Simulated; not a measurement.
## BAs (F-43m), ideal shear of a crystal plane

Method: DFT PBE, scalar-relativistic, plane waves, PAW. Cutoff 420 eV, Γ-centred 9×9×4 k-points, Gaussian smearing of 0.05 eV. No spin polarisation. Energies are free energies at this smearing, counted from the undisturbed cell; pressure is positive in compression.

Reference structure (relaxed at this level):

```xyz
6
Lattice="2.4044 -2.4044 0.0000 2.4044 0.0000 -2.4044 4.8088 4.8088 4.8088" Properties=species:S:1:pos:R:3 pbc="T T T"
B     3.8071    3.8071    3.8071
B     3.8071    1.4027    1.4027
B     3.8071   -1.0017   -1.0017
As    7.4138    2.6049    2.6049
As    2.6049    2.6049    2.6049
As    2.6049    0.2005    0.2005
```

The cut lies on the cell's a–b face, a (1 -1 1) plane (indices in the standard cell, whose axes needn't be the Cartesian ones shown) of area 10.01 Å², between layers 2.08 Å apart. Vector c is tilted by f times 1·a + 0·b (length 3.400 Å) with the atoms' Cartesian places fixed: one unrelaxed fault a cell. The traction is dγ/du, the slope of γ against the slip u in Å. Some rows repeat others by symmetry and weren't run.

```csv
f,γ (mJ/m²),traction (GPa)
0.0000,0,0.0
0.1000,205,12.0
0.2000,811,23.2
0.3000,1704,28.3
0.4000,2587,21.1
0.5000,2988,0.3
0.6000,2587,-21.1
0.7000,1704,-28.3
0.8000,811,-23.2
0.9000,205,-12.0
```

Task: Read off the first barrier and the stress needed to climb it, and compare with Frenkel's sinusoid.

Result: The first sampled maximum lies at f = 0.500, a slip of 1.70 Å, with γ ≈ 2988 mJ/m², which stands in for the unstable fault energy γ_us, and the steepest sampled slope before it is 28.3 GPa. A sinusoid γ = γ_us sin²(πu/λ) with its maximum there has λ = 3.40 Å and a largest slope πγ_us/λ = 27.6 GPa (1 mJ/m² per Å = 0.01 GPa). The stand-in is too high: the stress and forces give a traction of 8.8 GPa across the line at this point, so it is no saddle, and slip that bends off the line crosses lower.

Task: Is there a metastable fault on this line?

Result: Apart from points where γ returns to about zero, no local minimum shows among the samples, so at this sampling the line offers no fault for a dislocation to split on; a fault can still lie off the line.

The cut is rigid; relaxing the faces lowers these energies and usually the stresses.

The gap closes along the scan, which can put kinks into the curve.

Cost: 6 runs of about 2.7 core-minutes in all, on Intel Xeon Platinum 8375C (Ice Lake) (shared hosts).